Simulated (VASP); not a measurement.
# SnS (F-43m) in VASP: a series of runs

The runs below take SnS through single point, with PBEsol.

Everything below comes from runs of VASP 6.6.1. Logs are shortened: lines on timing, memory, paths and dates and some standing lists are left out, and cuts for length are marked.

**1. The structure**

The structure is cubic, space group F-43m (No. 216). Conventional cell: a = 6.530 Å, b = 6.530 Å, c = 6.530 Å, α = 90.00°, β = 90.00°, γ = 90.00°. Sn (site symmetry -43m) has 4 S at 2.83 Å as nearest neighbours. S (site symmetry -43m) has 4 Sn at 2.83 Å as nearest neighbours.

Measurements of this composition are mostly on another form, of space group No. 62.

**2. Single point, PBEsol, spin-orbit coupling, no magnetisation**

The input, INCAR:

```
SYSTEM = SnS
PREC = Accurate
ENCUT = 400
EDIFF = 1E-7
ISMEAR = 0
SIGMA = 0.02
LREAL = .False.
LASPH = .False.
NELM = 100
ALGO = Normal
ISIF = 2
LWAVE = .False.
LCHARG = .False.
LNONCOLLINEAR = .True.
MAGMOM = 0 0 0 0 0 0
LORBIT = 11
LSORBIT = .True.
GGA_COMPAT = .False.
GGA = PS
NBANDS = 36
```

The input, KPOINTS:

```
regular mesh
0
Gamma
  6 6 6
  0 0 0
```

The input, POSCAR:

```
SnS
1.0
    0.0000000000      3.2651420000      3.2651420000
    3.2651420000      0.0000000000      3.2651420000
    3.2651420000      3.2651420000      0.0000000000
Sn S
1 1
Direct
    0.0000000000      0.0000000000      0.0000000000
    0.2500000000      0.2500000000      0.2500000000
```

Potentials or basis: VASP PAW PBE potentials, release 64 (Sn_d, S).

Launch:

```bash
> cat potpaw_PBE.64/Sn_d/POTCAR potpaw_PBE.64/S/POTCAR > POTCAR
> mpirun -np 1 vasp_ncl > vasp.out
```

OUTCAR:

```text
SYSTEM = SnS
   PREC = Accurate
   ENCUT = 400
   EDIFF = 1E-7
   ISMEAR = 0
   LREAL = .False.
   LASPH = .False.
   NELM = 100
   ISIF = 2
   LNONCOLLINEAR = .True.
   LORBIT = 11
   LSORBIT = .True.
   GGA = PS

 Found     22 irreducible k-points:

 Following reciprocal coordinates:
            Coordinates               Weight
  0.000000  0.000000  0.000000      1.000000
  0.166667  0.000000  0.000000      4.000000
 -0.166667  0.000000  0.000000      4.000000
  0.333333  0.000000  0.000000      4.000000
 -0.333333  0.000000  0.000000      4.000000
  0.500000  0.000000  0.000000      4.000000
   k-points           NKPTS =     22   k-points in BZ     NKDIM =     22   number of bands    NBANDS=     36
   number of dos      NEDOS =    301   number of ions     NIONS =      2
   total plane-waves  NPLWV =  27000
   dimension x,y,z NGX =    30 NGY =   30 NGZ =   30
   dimension x,y,z NGXF=    60 NGYF=   60 NGZF=   60
   ions per type =               1   1
   NGX,Y,Z   is equivalent  to a cutoff of  10.80, 10.80, 10.80 a.u.
   NGXF,Y,Z  is equivalent  to a cutoff of  21.60, 21.60, 21.60 a.u.
 SYSTEM =  SnS
   PREC   = accura    normal or accurate (medium, high low for compatibility)
   ISTART =      0    job   : 0-new  1-cont  2-samecut
   ICHARG =      2    charge: 1-file 2-atom 10-const
   ISPIN  =      1    spin polarized calculation?
   LNONCOLLINEAR =      T non collinear calculations
   LSORBIT =      T    spin-orbit coupling
   LASPH  =      F    aspherical Exc in radial PAW
   ENCUT  =  400.0 eV  29.40 Ry    5.42 a.u.   7.53  7.53  7.53*2*pi/ulx,y,z
   NELM   =    100;   NELMIN=  2; NELMDL= -5     # of ELM steps
   EDIFF  = 0.1E-06   stopping-criterion for ELM
   LREAL  =      F    real-space projection
   EDIFFG = 0.1E-05   stopping-criterion for IOM
   NSW    =      0    number of steps for IOM
   IBRION =     -1    ionic relax: 0-MD 1-quasi-New 2-CG
   NFREE  =      0    steps in history (QN), initial steepest desc. (CG)
   ISIF   =      2    stress and relaxation
   ISYM   =      2    0-nonsym 1-usesym 2-fastsym
   POTIM  = 0.5000    time-step for ionic-motion
   TEBEG  =    0.0;   TEEND  =   0.0 temperature during run
   PSTRESS=    0.0 pullay stress
   NELECT =      20.0000    total number of electrons
   NUPDOWN=      -1.0000    fix difference up-down
   EMIN   =  10.00;   EMAX   =-10.00  energy-range for DOS
   EFERMI =   0.00;   METHOD = LEGACY
   ISMEAR =     0;   SIGMA  =   0.02  broadening in eV -4-tet -1-fermi 0-gaus
   EFERMI_NEDOS =   21; number of points for ismear=-14 and -15
   IALGO  =     38    algorithm
   IMIX   =      4    mixing-type and parameters
     AMIX     =   0.40;   BMIX     =  1.00
     AMIX_MAG =   1.60;   BMIX_MAG =  1.00
  volume/ion in A,a.u.               =      34.81       234.91
  Fermi-wavevector in a.u.,A,eV,Ry     =   1.080205  2.041291 15.875854  1.166842
  Thomas-Fermi vector in A             =   2.216190
   LORBIT       =     11    0 simple, 1 ext, 2 COOP (PROOUT), +10 PAW based schemes
   GGA     = PS    functional components
   LHFCALC =     F    Hartree Fock is set to
   AEXX    =    0.0000 exact exchange contribution
   IVDW    =     0    specifies the selected vdW correction
   LEPSILON=     F    determine dielectric tensor
   LRPA    =     F    only Hartree local field effects (RPA)
 Gauss-broadening in eV      SIGMA  =   0.02
  energy-cutoff  :      400.00
  volume of cell :       69.62
 maximum number of plane-waves:      2566
   NGX = 15   NGY = 15   NGZ = 15

 number of electron      20.0000016 magnetization       0.0000000      0.0000000      0.0000000

 number of electron      20.0000016 magnetization      -0.0000000      0.0000000      0.0000000

 number of electron      20.0000016 magnetization      -0.0000000     -0.0000000     -0.0000000

 number of electron      20.0000016 magnetization      -0.0000000      0.0000000     -0.0000000

 Free energy of the ion-electron system (eV)
  ---------------------------------------------------
  ext. energy  EPLUGINS =         0.00000000
  ---------------------------------------------------
  free energy    TOTEN  =        -8.86975551 eV

  energy without entropy =       -8.86975551  energy(sigma->0) =       -8.86975551

 E-fermi :   3.2542     XC(G=0):  -8.1414

 val. band max:        3.1503165898   @ k =  -0.3333   0.5000   0.1667
 cond. band min:       3.3612707496   @ k =   0.5000   0.5000   0.0000
 fundamental gap:      0.2109541598
 Fermi energy:         3.2541861728

 k-point     1 :       0.0000    0.0000    0.0000
  band No.  band energies     occupation
      1     -18.8928      1.00000
      2     -18.8928      1.00000
      3     -18.8928      1.00000
      4     -18.8928      1.00000
      5     -17.8642      1.00000
      6     -17.8642      1.00000
[... 24 lines left out ...]
     31      11.0029      0.00000
     32      11.0029      0.00000

 k-point     2 :       0.1667    0.0000    0.0000
  band No.  band energies     occupation
      1     -18.8929      1.00000
      2     -18.8925      1.00000
      3     -18.8925      1.00000
      4     -18.8924      1.00000
      5     -17.8638      1.00000
      6     -17.8638      1.00000
[... 24 lines left out ...]
     31      10.3666      0.00000
     32      10.3800      0.00000

 k-point     3 :      -0.1667    0.0000    0.0000
  band No.  band energies     occupation
      1     -18.8929      1.00000
      2     -18.8925      1.00000
      3     -18.8925      1.00000
      4     -18.8924      1.00000
      5     -17.8638      1.00000
      6     -17.8638      1.00000
[... 24 lines left out ...]
     31      10.3666      0.00000
     32      10.3800      0.00000

 k-point     4 :       0.3333    0.0000    0.0000
  band No.  band energies     occupation
      1     -18.8925      1.00000
      2     -18.8920      1.00000
      3     -18.8917      1.00000
      4     -18.8917      1.00000
      5     -17.8628      1.00000
      6     -17.8628      1.00000
[... 24 lines left out ...]
     31      10.5067      0.00000
     32      10.5340      0.00000

 k-point     5 :      -0.3333    0.0000    0.0000
  band No.  band energies     occupation
      1     -18.8925      1.00000
      2     -18.8920      1.00000
      3     -18.8917      1.00000
      4     -18.8917      1.00000
      5     -17.8628      1.00000
      6     -17.8628      1.00000
[... 24 lines left out ...]
     31      10.5067      0.00000
     32      10.5340      0.00000

 k-point     6 :       0.5000    0.0000    0.0000
  band No.  band energies     occupation
      1     -18.8920      1.00000
      2     -18.8920      1.00000
      3     -18.8914      1.00000
      4     -18.8914      1.00000
      5     -17.8623      1.00000
      6     -17.8623      1.00000
[... 24 lines left out ...]
     31      11.4144      0.00000
     32      11.4144      0.00000

 [... further k-points ...]

 [bands above 32 left out]

------------------------ aborting loop because EDIFF is reached ----------------------------------------

  FORCE on cell =-STRESS in cart. coord.  units (eV):
  Direction    XX          YY          ZZ          XY          YZ          ZX
  --------------------------------------------------------------------------------------
  -------------------------------------------------------------------------------------
  Total       -0.7771243     -0.7771243     -0.7771243     -0.0000000      0.0000000      0.0000000
  in kB      -17.8840075    -17.8840075    -17.8840075     -0.0000000      0.0000000      0.0000000
  external PRESSURE =     -17.8840075 kB  Pullay stress =       0.0000000 kB

 VOLUME and BASIS-vectors are now :
 -----------------------------------------------------------------------------
  energy-cutoff  :      400.00
  volume of cell :       69.62
      direct lattice vectors                 reciprocal lattice vectors
     0.000000000  3.265142000  3.265142000    -0.153132697  0.153132697  0.153132697
     3.265142000  0.000000000  3.265142000     0.153132697 -0.153132697  0.153132697
     3.265142000  3.265142000  0.000000000     0.153132697  0.153132697 -0.153132697

 POSITION                                       TOTAL-FORCE (eV/Angst)
 -----------------------------------------------------------------------------------
      0.00000      0.00000      0.00000        -0.000000     -0.000000     -0.000000
      1.63257      1.63257      1.63257         0.000000      0.000000      0.000000
 -----------------------------------------------------------------------------------
    total drift:                                0.000000      0.000000      0.000000

  FREE ENERGIE OF THE ION-ELECTRON SYSTEM (eV)
  ---------------------------------------------------
  free  energy   TOTEN  =        -8.8697555098 eV

  energy  without entropy=       -8.8697555098  energy(sigma->0) =       -8.86975551

 Spin-Orbit-Coupling matrix elements

 Ion:    1  E_soc:     -0.0818873
 l=   1
     0.0000000    -0.0075085    -0.0075085
    -0.0075085     0.0000000    -0.0075085
    -0.0075085    -0.0075085     0.0000000
 l=   2
     0.0000000    -0.0012386     0.0000000    -0.0012386    -0.0049008
    -0.0012386     0.0000000    -0.0036756    -0.0012386    -0.0012252
     0.0000000    -0.0036756     0.0000000    -0.0036756     0.0000000
    -0.0012386    -0.0012386    -0.0036756     0.0000000    -0.0012252
    -0.0049008    -0.0012252     0.0000000    -0.0012252     0.0000000
 l=   3
     0.0000000     0.0000000     0.0000000     0.0000000     0.0000000     0.0000000     0.0000000
     0.0000000     0.0000000     0.0000000     0.0000000     0.0000000     0.0000000     0.0000000
     0.0000000     0.0000000     0.0000000     0.0000000     0.0000000     0.0000000     0.0000000
     0.0000000     0.0000000     0.0000000     0.0000000     0.0000000     0.0000000     0.0000000
     0.0000000     0.0000000     0.0000000     0.0000000     0.0000000     0.0000000     0.0000000
     0.0000000     0.0000000     0.0000000     0.0000000     0.0000000     0.0000000     0.0000000
     0.0000000     0.0000000     0.0000000     0.0000000     0.0000000     0.0000000     0.0000000

 Ion:    2  E_soc:     -0.0032529
 l=   1
     0.0000000    -0.0005422    -0.0005422
    -0.0005422     0.0000000    -0.0005422
    -0.0005422    -0.0005422     0.0000000
 l=   2
     0.0000000     0.0000000     0.0000000     0.0000000     0.0000000
     0.0000000     0.0000000     0.0000000     0.0000000     0.0000000
     0.0000000     0.0000000     0.0000000     0.0000000     0.0000000
     0.0000000     0.0000000     0.0000000     0.0000000     0.0000000
     0.0000000     0.0000000     0.0000000     0.0000000     0.0000000
 l=   3
     0.0000000     0.0000000     0.0000000     0.0000000     0.0000000     0.0000000     0.0000000
     0.0000000     0.0000000     0.0000000     0.0000000     0.0000000     0.0000000     0.0000000
     0.0000000     0.0000000     0.0000000     0.0000000     0.0000000     0.0000000     0.0000000
     0.0000000     0.0000000     0.0000000     0.0000000     0.0000000     0.0000000     0.0000000
     0.0000000     0.0000000     0.0000000     0.0000000     0.0000000     0.0000000     0.0000000
     0.0000000     0.0000000     0.0000000     0.0000000     0.0000000     0.0000000     0.0000000
     0.0000000     0.0000000     0.0000000     0.0000000     0.0000000     0.0000000     0.0000000

 total charge

# of ion       s       p       d       tot
------------------------------------------
    1        1.414   0.632   9.975  12.021
    2        1.365   2.274   0.000   3.638
--------------------------------------------------
tot          2.779   2.906   9.975  15.659

 magnetization (x)

# of ion       s       p       d       tot
------------------------------------------
    1        0.000   0.000   0.000   0.000
    2       -0.000   0.000   0.000   0.000
--------------------------------------------------
tot          0.000   0.000   0.000   0.000

 magnetization (y)

# of ion       s       p       d       tot
------------------------------------------
    1        0.000   0.000   0.000   0.000
    2       -0.000   0.000   0.000  -0.000
--------------------------------------------------
tot         -0.000   0.000   0.000  -0.000

 magnetization (z)

# of ion       s       p       d       tot
------------------------------------------
    1        0.000  -0.000   0.000   0.000
    2       -0.000   0.000   0.000  -0.000
--------------------------------------------------
tot          0.000   0.000   0.000   0.000
```

Run time: 2.4 min. Hardware: 1 thread of Intel Xeon Platinum 8375C at 2.90GHz (Ice Lake), shared host; peak memory 0.29 GiB.

These settings aren't checked as converged: the numbers below hold their error.

What came out:

| Quantity | Value |
| --- | --- |
| Free energy | -8.8698 eV |
| Pressure | -1.8 GPa |
| Valence electrons inside the program's atomic spheres | Sn 12.02; S 3.64 |

Caveat: the PAW data sets were made with another functional, which shifts forces and pressure a little.

**3. Single point, PBEsol, spin-orbit coupling, no magnetisation**

Changes to INCAR since step 2:

```diff
@@ -2,3 +2,3 @@
 PREC = Accurate
-ENCUT = 400
+ENCUT = 650
 EDIFF = 1E-7
@@ -7,3 +7,3 @@
 LREAL = .False.
-LASPH = .False.
+LASPH = .True.
 NELM = 100
```

The input, KPOINTS:

```
regular mesh
0
Gamma
  5 5 5
  0 0 0
```

POSCAR is that of step 2.

Potentials or basis: VASP PAW PBE potentials, release 64 (Sn_d, S).

Launch:

```bash
> cat potpaw_PBE.64/Sn_d/POTCAR potpaw_PBE.64/S/POTCAR > POTCAR
> mpirun -np 1 vasp_ncl > vasp.out
```

Wall time 2.5 min (1 thread of Intel Xeon Platinum 8375C at 2.90GHz (Ice Lake), shared host); peak memory 0.5 GiB.

These settings aren't checked as converged: the numbers below hold their error.

Results:

| Property | Result |
| --- | --- |
| Free energy | -8.8721 eV |
| Pressure | -1.8 GPa |
| Valence electrons inside the program's atomic spheres | Sn 12.02; S 3.64 |

Caveat: the PAW data sets were made with another functional, which shifts forces and pressure a little.

**4. The reference run**

An earlier run on the cell as given: functional PBE; potentials or basis VASP PAW PBE potentials, release 64 (Sn_d, S); cutoff 520 eV; k mesh 7 × 7 × 7; occupations fermi-dirac, width 0.05 eV; no spin polarisation.

- Pressure: -0.1 GPa
- Band gap on the k mesh: 0.40 eV, indirect (least direct gap 0.81 eV)
